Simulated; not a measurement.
SiO₂ — quadrupolar parameters

The cell is a Materials Project structure (computed, not necessarily an observed phase).

```
Si O
1.0
     4.93078    0.00000    0.00000
     0.00000    8.17971    0.00000
    -2.37805    0.00000    4.40403
Si O
4 8
Cartesian
  2.0360 7.6708 1.5392
  2.9489 4.6106 1.3486
  0.5168 3.5809 2.8649
  -0.3962 0.5207 3.0554
  0.8211 7.7402 2.5993
  2.4730 6.1404 1.3628
  -0.7321 4.4613 2.3522
  1.0352 4.1822 4.2694
  1.7316 3.6503 1.8047
  0.0798 2.0506 3.0412
  3.2849 0.3715 2.0518
  1.5175 0.0923 0.1346
```

Sites (sets of like atoms) are named by element and the number of their first atom in this list.

Computed with an electronic-structure code: DFT, r2SCAN, plane waves and PAW, scalar-relativistic, 500 eV cutoff, Γ-centred 5×3×5 k-points, Fermi–Dirac smearing 0.02 eV.

Conventions: |V_zz| ≥ |V_yy| ≥ |V_xx|, η = (V_xx − V_yy)/V_zz, C_Q = eQV_zz/h. Directions are in the Cartesian axes of the cell vectors above, for the atom listed; none is given where the gradient is under 0.02 or η is above 0.95.

```json
{"site": "Si1", "first atom": "1", "first shell": "4 O at 1.60–1.61 Å", "V_zz (10²¹ V/m²)": "0.38", "η": "0.56", "direction of V_zz (x, y, z)": "0.26 0.95 -0.16"}
{"site": "Si2", "first atom": "2", "first shell": "4 O at 1.60–1.62 Å", "V_zz (10²¹ V/m²)": "0.36", "η": "0.21", "direction of V_zz (x, y, z)": "0.25 0.96 -0.12"}
{"site": "O5", "first atom": "5", "first shell": "2 Si at 1.61–1.62 Å, angle 141°", "V_zz (10²¹ V/m²)": "8.92", "η": "0.22", "direction of V_zz (x, y, z)": "0.80 -0.34 -0.49"}
{"site": "O6", "first atom": "6", "first shell": "2 Si at 1.60 Å, angle 174°", "V_zz (10²¹ V/m²)": "10.01", "η": "0.03", "direction of V_zz (x, y, z)": "-0.29 0.96 0.06"}
{"site": "O7", "first atom": "7", "first shell": "2 Si at 1.61 Å, angle 148°", "V_zz (10²¹ V/m²)": "9.27", "η": "0.15", "direction of V_zz (x, y, z)": "0.81 -0.33 0.49"}
{"site": "O8", "first atom": "8", "first shell": "2 Si at 1.61 Å, angle 144°", "V_zz (10²¹ V/m²)": "9.06", "η": "0.20", "direction of V_zz (x, y, z)": "0.02 0.34 0.94"}
```

At O5, O7 and O8 V_zz runs parallel to the line that joins its two neighbours (within 1°) in each case. At O6 V_zz points along the line of its two bonds (within 1°).

Hardware: 1 thread of Arm Neoverse V1 (aarch64; 8 cores open to the job, memory cap 2.5 GiB, no GPU), a shared host with a load of 0.6 a core. Wall time 63 s, CPU time 63 s, peak memory 0.75 GiB.
